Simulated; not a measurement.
Relax this structure to zero stress and force, keeping its symmetry:

```cif
data_structure
_symmetry_space_group_name_H-M 'Cmmm'
_symmetry_Int_Tables_number 65
_cell_length_a 6.3526
_cell_length_b 6.5512
_cell_length_c 3.0499
_cell_angle_alpha 90.000
_cell_angle_beta 90.000
_cell_angle_gamma 90.000
_cell_volume 126.93
loop_
_atom_site_label
_atom_site_type_symbol
_atom_site_symmetry_multiplicity
_atom_site_Wyckoff_symbol
_atom_site_fract_x
_atom_site_fract_y
_atom_site_fract_z
_atom_site_occupancy
Al1 Al 2 c 0.50000 0.00000 0.50000 1
Sb1 Sb 2 a 0.00000 0.00000 0.00000 1
O1 O 4 g 0.68816 0.00000 0.00000 1
O2 O 4 j 0.50000 0.70163 0.50000 1
```

Level of theory: DFT PBE, scalar-relativistic, plane waves, PAW.

Settings: cutoff 420 eV, Γ-centred mesh 6×6×10 on the computed 6-atom cell, Gaussian smearing of 0.02 eV; no spin polarisation.

Question: What does it relax to?

Answer: The volume is unchanged to within 0.01 Å³/atom to 10.58 Å³/atom, and the energy changes by under 0.1 meV/atom. Final structure:
```
Al Sb O
1.0
     3.17696   -3.27549    0.00000
     3.17696    3.27549    0.00000
     0.00000    0.00000    3.04986
Al Sb O
1 1 4
Direct
  0.50000 0.50000 0.50000
  0.00000 0.00000 0.00000
  0.68814 0.68814 0.00000
  0.79838 0.20162 0.50000
  0.20162 0.79838 0.50000
  0.31186 0.31186 0.00000
```

Course of the relaxation (steps run on the plane waves of an earlier cell, and the basis is chosen afresh near the end, so energy and pressure can step there; trial steps that raised the energy were taken back; energies are free energies):

```csv
step,largest force component (eV/Å),P (GPa),V (Å³/atom)
1,0.009,0.04,10.58
2,0.003,0.01,10.58
3,0.003,0.01,10.58
```

Cost: 1 run of about 0.41 core-minutes, on Arm Neoverse V2 (shared hosts).